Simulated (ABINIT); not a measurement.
YN, 2 atoms in the cell. It takes space group F-43m (No. 216, cubic). Conventional cell: a = 5.296 Å, b = 5.296 Å, c = 5.296 Å, α = 90.00°, β = 90.00°, γ = 90.00°. Y (site symmetry -43m) has 4 N at 2.29 Å as nearest neighbours. N (site symmetry -43m) is surrounded by 4 Y at 2.29 Å. The cell comes from a database or a generator and needn't be the stable form of this composition.

| Quantity | Value |
| --- | --- |
| Program | ABINIT 10.8.3 (patched build) |
| Task | single point |
| Functional | PBE |
| Potentials or basis | JTH PAW PBE v2.0 |
| Cutoff | 707 eV |
| k mesh | 9 × 9 × 9 |
| Occupations | fermi-dirac, width 0.05 eV |
| Spin | no spin polarisation |
| Fine-grid cutoff | 1306.15 eV |

Potentials or basis: JTH PAW PBE v2.0.

Launch:

```sh
$ abinit run.abi > log 2>&1
```

Hardware: 1 thread of AMD EPYC 9R45 96-Core Processor (Zen 5), with other jobs on the host.

**Question.** How long does it take, and how much memory?

**Answer.** It took 13 s on 1 thread of AMD EPYC 9R45 96-Core Processor (Zen 5), with other jobs on the host, peak memory 0.14 GiB. Counts: scf iterations 13, mpi ranks 1, k points 35, bands 12, plane waves 1604.
